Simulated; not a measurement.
**Compressing Al2Zn**

Theory: DFT PBE, scalar-relativistic, plane waves, PAW. (420 eV cutoff, 18×18×6 k-mesh, Gaussian smearing of 0.10 eV, no spin polarisation)

The relaxed crystal:

```
Al Zn
1.0
     2.82124    0.00000    0.00000
    -1.41062    2.44327    0.00000
     0.00000    0.00000    7.02161
Al Zn
2 1
Direct
  0.33333 0.66667 0.33063
  0.66667 0.33333 0.66937
  0.00000 0.00000 0.00000
```

Cell and atoms are relaxed at each pressure within the symmetry of the start, at zero temperature, so transitions that lower the symmetry aren't seen. The k-mesh given is that at zero pressure and may differ at others. a, b and c are the lengths of the cell vectors above. ΔH is E + PV over the energy at zero pressure.

```
P (GPa) V (Å³/atom) V/V0  a (Å) b (Å) c (Å)  ΔH (eV/atom)
     -2        16.60  1.029  2.846  2.846  7.100        -0.204
      0        16.13  1.000  2.821  2.821  7.022         0.000
      2        15.73  0.975  2.799  2.799  6.952         0.199
      5            ?      ?      ?      ?      ?             ?
     10        14.54  0.901  2.736  2.736  6.729         0.952
     20            ?      ?      ?      ?      ?             ?
     40        12.21  0.757  2.595  2.595  6.281         3.426
```

**Question.** What stands in the row for 5 GPa?

**Answer.** V 15.22 Å³/atom; V/V0 0.944; a 2.772 Å; b 2.772 Å; c 6.861 Å; ΔH 0.488 eV/atom.

**Question.** What stands in the row for 20 GPa?

**Answer.** V 13.53 Å³/atom; V/V0 0.839; a 2.678 Å; b 2.678 Å; c 6.534 Å; ΔH 1.826 eV/atom.

Time and hardware: 7 of the runs behind this (inputs of 3 atoms) took 33 to 78 s of wall time each (median 40 s), on one thread (processor not recorded). Of these: PBE cell relaxation, 78 s. The program was a development build.
